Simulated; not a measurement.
## VRu: enthalpy against pressure

VRu, Pm-3m, a = 2.971 Å. The structure is a COD entry; whether it is the stable form wasn't checked. The program: PBEsol, PAW, 420 eV, Γ-centred 14×14×14 mesh on 2 atoms, Gaussian smearing 0.10 eV; no spin polarisation. Cell and atoms are relaxed at each pressure, and no other structure is tried, so the rows at high pressure may lie past a change of phase. y is the enthalpy over the state at zero pressure; there V0 = 13.106 Å³/atom. The pressures are the targets, met within 0.07 GPa.

```tsv
P (GPa)	y (eV/atom)
-3.0	-0.2467
0.0	0.0000
3.0	0.2440
8.0	?
15.0	1.1962
30.0	2.3404
60.0	4.5091
```

**Question.** Fit y = c1 P + c2 P² + c3 P³ to the other rows, say what c1 and c2 mean, and predict the missing value.

**Answer.** Least squares on the rows shown. y = 0.081722 P − 0.00013794 P² + 4.7382×10⁻⁷ P³. Since dH/dP = V, c1 is V0: 0.081722 eV/GPa × 160.2 = 13.092 Å³ against 13.106; c2 = −V0/(2B0) gives B0 = 296 GPa, where a Birch–Murnaghan fit to the volumes of the same runs (not shown) gives 276 GPa: a cubic over this range folds the higher terms into c2. At P = 8.0 the fit asked for gives 0.6452 eV/atom. The run gave 0.6452 eV/atom, the same to the digits shown.

Time and hardware: 7 of the runs behind this (inputs of 2 atoms) took 16 to 57 s of wall time each (median 20 s), on one thread (processor not recorded). Of these: PBEsol cell relaxation, 50 s. The program was a development build.
